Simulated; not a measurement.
BaReH₉: Electric field gradients

The cell is a Materials Project structure (computed, not necessarily an observed phase), atoms as given.

```cif
data_BaReH9
_symmetry_space_group_name_H-M 'P2_1/m'
_symmetry_Int_Tables_number 11
_cell_length_a 5.1971
_cell_length_b 9.5165
_cell_length_c 5.2299
_cell_angle_alpha 90.000
_cell_angle_beta 115.847
_cell_angle_gamma 90.000
loop_
_atom_site_label
_atom_site_type_symbol
_atom_site_symmetry_multiplicity
_atom_site_Wyckoff_symbol
_atom_site_fract_x
_atom_site_fract_y
_atom_site_fract_z
Ba Ba 2 a 0.0000 0.5000 0.0000
Re Re 2 e 0.6516 0.2500 0.3944
H5 H 2 e 0.7154 0.2500 0.1005
H7 H 2 e 0.2928 0.2500 0.1749
H9 H 2 e 0.8416 0.2500 0.7476
H11 H 4 f 0.5012 0.3547 0.5563
H15 H 4 f 0.9442 0.3565 0.4909
H19 H 4 f 0.5606 0.4071 0.2296
```

One atom of each set is listed.

The numbers come from a DFT calculation (PBE, plane waves and PAW, scalar-relativistic, 420 eV cutoff, Γ-centred 6×3×6 k-points, Fermi–Dirac smearing 0.02 eV).

V_zz is the principal component of the electric field gradient with the largest magnitude, η = (V_xx − V_yy)/V_zz and C_Q = eQV_zz/h.

¹³⁷Ba: I = 3/2, Q = 236.0 mb; ¹⁸⁵Re: I = 5/2, Q = 2180 mb; H-2: I = 1, Q = 2.858 mb. Nuclear quadrupole moments: year-2017 set (Pyykkö).

Task: Which values are expected at the nuclei?

Result: 

```
site  atoms                               first shell  V_zz (10²¹ V/m²)     η  C_Q (MHz)
  Ba      2                       18 H at 2.67–3.25 Å              7.73  0.77       44.1
  Re      2                        9 H at 1.67–1.71 Å             -6.19  0.65       -326
  H5      2       1 Re at 1.71 Å; also 2 Ba at 2.97 Å              1.16  0.10      0.080
  H7      2       1 Re at 1.71 Å; also 2 Ba at 2.76 Å              1.19  0.22      0.082
  H9      2       1 Re at 1.67 Å; also 2 Ba at 2.67 Å              1.33  0.21      0.092
 H11      4  1 Re at 1.70 Å; also 2 Ba at 2.96–3.25 Å              1.15  0.11      0.079
 H15      4  1 Re at 1.71 Å; also 2 Ba at 2.89–3.03 Å              1.15  0.13      0.079
 H19      4  1 Re at 1.69 Å; also 2 Ba at 2.77–3.14 Å              1.27  0.16      0.088
```

At H5, H7, H9, H11, H15 and H19 V_zz points along its bond to Re (within 3°) in each case.

Spin–orbit coupling is left out, which by the program's warning shifts gradients at and beside heavy atoms such as Re by some per cent, and by up to a factor of two.

Time and hardware: a run of the calculation behind this (22 atoms in its input) took 49 s of wall time on one thread of Arm Neoverse V1. The command was `dft run input.yaml --threads 1 --pin off --max-ram 2560MiB --backend cpu --events-out ev --progress --plain --runs-dir out`. The host was shared with other jobs. The program was a development build.
